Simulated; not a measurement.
Method: DFT PBE, scalar-relativistic, plane waves, PAW. Settings: cutoff 420 eV, Γ-centred meshes spaced at most about 0.3 Å⁻¹, and about 0.25 Å⁻¹ or finer for metals (2π included), Gaussian smearing. No spin polarisation.

These are static total energies at zero pressure.

Two relaxed structures of LiSi:

A.

```xyz
8
Lattice="5.5583 0.0000 0.0000 0.0000 3.7941 0.0000 -1.6989 0.0000 6.0142" Properties=species:S:1:pos:R:3 pbc="T T T"
Li    2.3144    2.8456    3.9921
Li    0.3808    0.9485    5.0096
Li    1.5450    0.9485    2.0221
Li    3.4786    2.8456    1.0046
Si    0.5826    2.8456    0.4808
Si    3.2767    0.9485    5.5334
Si    3.9658    0.9485    3.1181
Si   -0.1064    2.8456    2.8961
```

B.

```xyz
16
Lattice="-4.6709 4.6709 2.8707 4.6709 -4.6709 2.8707 4.6709 4.6709 -2.8707" Properties=species:S:1:pos:R:3 pbc="T T T"
Li    0.7558    1.2638    3.9018
Li    3.4071    0.7558    2.4665
Li    3.9151    3.4071    1.0312
Li    1.2638    3.9151   -0.4042
Li   -0.7558    3.4071    3.2748
Li    1.2638   -0.7558    1.8395
Li    5.4268    1.2638    0.4042
Li    3.4071    5.4268   -1.0312
Si    1.0336    1.8932    1.2643
Si    2.7777    1.0336   -0.1710
Si    3.6373    2.7777   -1.6064
Si    1.8932    3.6373    2.6996
Si    3.6373   -1.8932    3.0417
Si    1.8932   -1.0336    4.4770
Si    1.0336    6.5642    0.1710
Si    2.7777    5.7045    1.6064
```

Question: Which form is favoured at zero pressure, and by what margin per atom?

Answer: B is lower, by 39 meV/atom. A has space group P2_1/m (No. 11), 15.9 Å³/atom and no gap on its mesh; B has space group I4_1/a (No. 88), 15.7 Å³/atom and no gap. Counting Si atoms around Li (those within 1.25 times the shortest such distance or 1.15 times the sum of covalent radii; a slash parts the counts of unlike sites), A has Li 5/7 and B has Li 8. A holds Si–Si nets (shortest 2.42 Å); B holds Si–Si bonds in all directions (shortest 2.42 Å). In A, Li on its first site has 5 Si at 2.63–2.66 Å, 4 Li at 2.84–2.89 Å, 2 Li at 3.07–3.21 Å and 2 Si at 3.28–3.32 Å; around Li on its second site lie 7 Si at 2.71–2.94 Å, 2 Li at 2.89 Å and 4 Li at 3.07–3.21 Å; Si on its first site has 3 Si at 2.43–2.51 Å, 6 Li at 2.63–2.94 Å and 1 Li at 3.28 Å; 1 more site not described. In B, Li has 4 Si at 2.63–2.73 Å, 1 Li at 2.70 Å, 1 Si at 2.89 Å, 5 Li at 2.93–3.06 Å and 3 Si at 3.09–3.26 Å; Si has 3 Si at 2.42–2.50 Å, 4 Li at 2.63–2.73 Å, 1 Li at 2.89 Å and 3 Li at 3.09–3.26 Å. Origin: A, invented, then shaken at random and relaxed again; B, reached from a measured cell (COD).

Cells relaxed within their symmetry can be saddle points.
